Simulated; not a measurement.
Input and command of a plane-wave DFT calculation:

```yaml
crystal:
  lattice:
    - [-2.0503997092, 2.0503997092, 4.9583648838]
    - [2.0503997092, -2.0503997092, 4.9583648838]
    - [2.0503997092, 2.0503997092, -4.9583648838]
  atoms:
    - { symbol: "Y", position: [0.0, 0.0, 0.0] }
    - { symbol: Ni, position: [0.75, 0.25, 0.5] }
    - { symbol: Ni, position: [0.25, 0.75, 0.5] }
    - { symbol: P, position: [0.375, 0.375, 0.0] }
    - { symbol: P, position: [0.625, 0.625, 0.0] }
basis:
  ecutwfc: 420
kpoints:
  mp_grid: { grid: [14, 14, 14] }
hamiltonian:
  xc: pbe
scf:
  occupations: { method: gaussian, width: 0.1 }
  lower_state_search: "off"
output:
  forces: true
  stress: true
  eigenvalues: true
```

```bash
dft run input.yaml --threads 1 --pin off --max-ram 2560MiB --backend cpu --events-out ev --progress --plain --runs-dir out
```

Processor: Arm Neoverse V1, 1 thread, on a host shared with other jobs.

Q: How long does it run, and how much memory does it take?

A: About 45 s on 1 thread of Arm Neoverse V1, on a shared host, peak memory 0.74 GiB. It solves 35 bands at 244 k points (the mesh reduced by the symmetry that the task leaves, which can be less than the crystal's) with about 1661 plane waves, in 7 SCF iterations.
